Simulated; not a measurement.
**NaFeO₂ (R-3m): the held moment from field and pressure**

The geometry is a structure as deposited in COD (the entry's cell lengths or inner coordinates differ somewhat from later room-temperature determinations), held fixed and not relaxed.

Settings: PBE, 10×10×10 k mesh, Fermi–Dirac smearing of 0.05 eV. PAW means the program on its default frozen-core files. Site moments are integrated in spheres about the atoms.

The input and its command:

```yaml
crystal:
  lattice:
    - [1.5093688722, 0.8714345246, 5.311356463]
    - [-1.5093688722, 0.8714345246, 5.311356463]
    - [0.0, -1.7428690493, 5.311356463]
  atoms:
    - { symbol: Na, position: [0.0, 0.0, 0.0] }
    - { symbol: Fe, position: [0.5, 0.5, 0.5], spin: 3.0 }
    - { symbol: O, position: [0.778, 0.778, 0.778] }
    - { symbol: O, position: [0.222, 0.222, 0.222] }
magnetization:
  spin_polarized: true
kpoints:
  mp_grid: { grid: [10, 10, 10] }
scf:
  occupations: { method: fermi_dirac, width: 0.05 }
  lower_state_search: "off"
hamiltonian:
  xc: pbe
  pseudopotentials: { kind: paw }
output:
  forces: true
  stress: true
  eigenvalues: true
  populations: true
  dos: { projected: true, de: 0.1, e_range: [-8, 5] }
  write_density: true
  write_potential: true
  elf: true
  volumetric_format: npy
```

Command: `dft run input.yaml --threads 2 --pin off --max-ram 6144MiB --backend cpu --events-out ev --progress --plain --runs-dir out`

The free run ends with 1.00 μB per cell. Further runs hold the cell's moment M by two Fermi levels; B is half their difference over μB, positive where the field raises M. Some of them:

| M (μB/cell) | B (T) | ΔF over the free run (meV/cell) | pressure (GPa) |
| --- | --- | --- | --- |
| 0.33 | -1616 | 107.3 | -3.7 |
| 0.67 | -2854 | 62.1 | -3.6 |
| 1.50 | 4977 | 156.6 | -0.1 |

Task: Another run of the series gave B (T) = 5599, ΔF over the free run (meV/cell) = 79.7, pressure (GPa) = -1.6. Which moment was held?
A. 1.10
B. 1.25
C. 0.90

Result: B. M (μB/cell) = 1.25.

Task: Another run of the series gave B (T) = -3491, ΔF over the free run (meV/cell) = 19.9, pressure (GPa) = -3.3. Which moment was held?
A. 1.25
B. 0.90
C. 1.10

Result: B. M (μB/cell) = 0.90.

The whole series:

```
M (μB/cell)  B (T)  ΔF over the free run (meV/cell)  pressure (GPa)
       0.33  -1616                            107.3            -3.7
       0.67  -2854                             62.1            -3.6
       0.90  -3491                             19.9            -3.3
       1.10   5656                             30.4            -2.5
       1.25   5599                             79.7            -1.6
       1.50   4977                            156.6            -0.1
```

The runs typed with the search for lower states off end where their start leads. None of this fixes the real material's magnetic order: only patterns that fit the cell were computed, without spin fluctuations and on one mesh and smearing, with a functional that can overstate moments.

Run times: 7 timed runs behind this (inputs of 4 atoms) took 7.7 to 60 s of wall time each (median 8.4 s), on 2 threads of Intel Xeon Platinum 8259CL (Skylake/Cascade Lake). The hosts were shared, and the program was a development build.
